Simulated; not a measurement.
LuAs:

```
Lu As
1.0
     0.00000    2.83819    2.83819
     2.83819    0.00000    2.83819
     2.83819    2.83819    0.00000
Lu As
1 1
Direct
  0.50000 0.50000 0.50000
  0.00000 0.00000 0.00000
```

The cell is a database's computed one.

Base run:

```yaml
Program: an electronic-structure code
Functional: BLYP
Potentials_or_basis: built-in PAW
Cutoff: 420 eV
Density_cutoff: 1680 eV
k_mesh: 8 × 8 × 8
Occupations: fermi-dirac, width 0.05 eV
Spin: no spin polarisation
```

Its results: band gap on the k mesh none (metal or under the smearing width); pressure 4.7 GPa.

Question: After a change of settings the same cell gave: band gap on the k mesh none (metal or under the smearing width); pressure 0.0 GPa. Which change was it?
A. functional from BLYP to LDA
B. functional from BLYP to PBEsol
C. functional from BLYP to r2SCAN; cutoff from 420 eV to 500 eV; density cutoff from 1680 eV to 2000 eV
D. functional from BLYP to PBEsol; spin from no spin polarisation to spin-orbit coupling, no magnetisation; potential files from those of the base run to others of the same set

Answer: C.

Caveats: the PAW data sets come from PBE, with cores solved anew for the run's functional, which leaves a small shift of forces and pressure; the potentials were made for another functional, which shifts forces and pressure (some runs).

Not every run made on this cell is shown here.

Cost: 9 timed runs behind this (inputs of 2 atoms) needed 2.7 s to 2.3 min of wall time each (median 10 s), on 2 threads of various Arm Neoverse and Intel Xeon processors. Of these: PBEsol single point, 2.7 s; PBEsol band structure, 4.2 s; LDA band structure, 6.7 s; PBEsol band structure with spin-orbit coupling, 30 s. The times give a sense of scale, and aren't a controlled comparison. The hosts were shared, and the program was a development build.
